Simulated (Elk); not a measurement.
LiBr (Fm-3m): optical spectra

Level of theory: LDA, all-electron APW+lo in Elk 11.2.3 with local patches, scalar-relativistic.

The folder already holds the converged ground state and the states on this k mesh.

The species files are Elk's own with the sphere radii set to Li 1.8, Br 2.4 bohr.

Command:

```sh
OMP_NUM_THREADS=1 elk
```

elk.in:

```
tasks
  121

xctype
  3

rgkmax
  7.5

gmaxvr
  14.0

lmaxapw
  9

lmaxo
  7

lmaxi
  2

nrmtscf
  1.5

lradstp
  4

nempty
  13

epspot
  1e-06

epsengy
  0.0001

maxscl
  150

swidth
  0.005

nxlo
  0

lorbcnd
  .true.

intraband
  .false.

sppath
  './'

avec
  0.00000000000 5.19797516470 5.19797516470
  5.19797516470 0.00000000000 5.19797516470
  5.19797516470 5.19797516470 0.00000000000

atoms
  2
  'Li.in'
  1
  0.000000000000 0.000000000000 0.000000000000   0.000 0.000 0.000
  'Br.in'
  1
  0.500000000000 0.500000000000 0.500000000000   0.000 0.000 0.000

ngridk
  16 16 16

wplot
  100 100 0
  0.007350 0.742336

optcomp
  1 1
  2 2
  3 3
```

The program printed:

```
| Elk code version 11.2.3 started |

| Current task : 121 |

Info(dielectric):
 dielectric tensor written to EPSILON_ij.OUT
 optical conductivity written to SIGMA_ij.OUT
 for components
  i = 1, j = 1
  i = 2, j = 2
  i = 3, j = 3

| Elk code stopped |
```

The tasks finished; they iterate nothing.

**Optical peaks**

Independent-particle optical response of a crystal from Kohn-Sham bands on the k mesh, Lorentzian lines, no local fields or excitons; Cartesian axes as in the input; highest local maxima between 0.6 eV and the top less 1.5 eV.

| Quantity | Value |
| --- | --- |
| Window top | 20 eV |
| Line width | 0.1361 eV |
| Further gaussian width | 0.3 eV |
| Highest eps2 peak energy x | 8.741 eV |
| Highest eps2 peak height x | 7.034 |
| Refractive index at 1 eV, x-polarised | 1.981 |
| Refractive index at 2 eV, x-polarised | 2.02 |

Optical constants:

Normal incidence from vacuum, light polarised along x.

- Line width: 0.1361 eV
- Further gaussian width: 0.3 eV

| photon energy (eV) | refractive index | extinction | reflectivity | loss function | absorption (×10⁵ cm⁻¹) |
| --- | --- | --- | --- | --- | --- |
| 0.4 | 1.971 | 0.001 | 0.1068 | 0.0004 | 0.001 |
| 0.8 | 1.977 | 0.003 | 0.1076 | 0.0007 | 0.002 |
| 1.2 | 1.986 | 0.004 | 0.1091 | 0.001 | 0.005 |
| 1.6 | 2.001 | 0.006 | 0.1112 | 0.0014 | 0.009 |
| 2 | 2.02 | 0.007 | 0.114 | 0.0018 | 0.015 |
| 2.4 | 2.045 | 0.01 | 0.1178 | 0.0023 | 0.023 |
| 2.8 | 2.077 | 0.012 | 0.1225 | 0.0028 | 0.035 |
| 3.2 | 2.118 | 0.016 | 0.1286 | 0.0034 | 0.052 |
| 3.6 | 2.172 | 0.021 | 0.1366 | 0.0041 | 0.078 |
| 4 | 2.245 | 0.031 | 0.1473 | 0.0055 | 0.126 |
| 4.4 | 2.346 | 0.058 | 0.1621 | 0.009 | 0.26 |
| 4.8 | 2.47 | 0.123 | 0.1806 | 0.0163 | 0.6 |
| 5.2 | 2.614 | 0.24 | 0.2029 | 0.0264 | 1.264 |
| 5.6 | 2.739 | 0.465 | 0.2283 | 0.0428 | 2.64 |
| 6 | 2.709 | 0.741 | 0.2426 | 0.0645 | 4.505 |
| 6.4 | 2.599 | 0.896 | 0.2442 | 0.0816 | 5.812 |
| 6.8 | 2.571 | 1.035 | 0.256 | 0.0902 | 7.13 |
| 7.2 | 2.519 | 1.275 | 0.2807 | 0.1011 | 9.303 |
| 7.6 | 2.248 | 1.437 | 0.2871 | 0.1275 | 11.07 |
| 8 | 2.135 | 1.36 | 0.2687 | 0.1414 | 11.03 |
| 8.4 | 2.18 | 1.512 | 0.2966 | 0.1331 | 12.87 |
| 8.8 | 2.001 | 1.758 | 0.3383 | 0.1398 | 15.68 |
| 9.2 | 1.708 | 1.858 | 0.3665 | 0.1565 | 17.32 |
| 9.6 | 1.453 | 1.834 | 0.3805 | 0.1778 | 17.85 |
| 10 | 1.273 | 1.765 | 0.3851 | 0.2003 | 17.89 |
| 10.4 | 1.131 | 1.736 | 0.4011 | 0.2131 | 18.3 |
| 10.8 | 0.94 | 1.685 | 0.4305 | 0.2285 | 18.45 |
| 11.2 | 0.778 | 1.572 | 0.4476 | 0.2583 | 17.85 |
| 11.6 | 0.675 | 1.458 | 0.4525 | 0.2955 | 17.14 |
| 12 | 0.565 | 1.357 | 0.4731 | 0.3286 | 16.5 |
| 12.4 | 0.469 | 1.211 | 0.4823 | 0.3992 | 15.22 |
| 12.8 | 0.437 | 1.055 | 0.4499 | 0.5424 | 13.69 |
| 13.2 | 0.443 | 0.928 | 0.398 | 0.7346 | 12.42 |
| 13.6 | 0.462 | 0.825 | 0.3446 | 0.9536 | 11.37 |
| 14 | 0.491 | 0.749 | 0.2943 | 1.143 | 10.63 |
| 14.4 | 0.508 | 0.688 | 0.2604 | 1.305 | 10.05 |
| 14.8 | 0.538 | 0.623 | 0.2182 | 1.461 | 9.34 |
| 15.2 | 0.578 | 0.592 | 0.1858 | 1.46 | 9.119 |
| 15.6 | 0.584 | 0.576 | 0.1779 | 1.488 | 9.105 |
| 16 | 0.593 | 0.532 | 0.1591 | 1.568 | 8.623 |
| 16.4 | 0.624 | 0.511 | 0.1389 | 1.509 | 8.488 |
| 16.8 | 0.631 | 0.509 | 0.1353 | 1.489 | 8.659 |
| 17.2 | 0.624 | 0.482 | 0.1302 | 1.556 | 8.406 |
| 17.6 | 0.646 | 0.459 | 0.1149 | 1.502 | 8.187 |
| 18 | 0.659 | 0.463 | 0.1115 | 1.451 | 8.444 |
| 18.4 | 0.654 | 0.464 | 0.1135 | 1.469 | 8.647 |
| 18.8 | 0.643 | 0.472 | 0.1199 | 1.5 | 8.995 |
| 19.2 | 0.608 | 0.478 | 0.1358 | 1.624 | 9.305 |
| 19.6 | 0.554 | 0.461 | 0.1568 | 1.896 | 9.153 |
| 20 | 0.517 | 0.425 | 0.1668 | 2.193 | 8.609 |

**Dielectric function**

```json
{
  "Line width": "0.1361 eV",
  "Further gaussian width": "0.3 eV"
}
```

```tsv
photon energy (eV)	dielectric real xx	dielectric imag xx
0.8	3.907	0.011
1.6	4.002	0.023
2.4	4.181	0.039
3.2	4.486	0.068
4	5.039	0.14
4.8	6.088	0.609
5.6	7.286	2.548
6.4	5.95	4.656
7.2	4.719	6.422
8	2.709	5.806
8.8	0.914	7.034
9.6	-1.253	5.329
10.4	-1.733	3.928
11.2	-1.867	2.447
12	-1.522	1.534
12.8	-0.922	0.922
13.6	-0.468	0.762
14.4	-0.216	0.7
15.2	-0.016	0.685
16	0.069	0.63
16.8	0.139	0.642
17.6	0.207	0.593
18.4	0.213	0.606
19.2	0.141	0.581
20	0.087	0.439
```

Limits of these numbers: semilocal gaps are low, and what follows the gap (onsets, screening, light masses) shifts with it; this read-out of Elk was held against a second program or published values on a few crystals only; settings unsound, results are not properties of the crystal; spectra summed at the mesh points alone.

Time and hardware: 12 s on 1 thread of Arm Neoverse V2, on a shared host, peak memory 0.05 GiB.
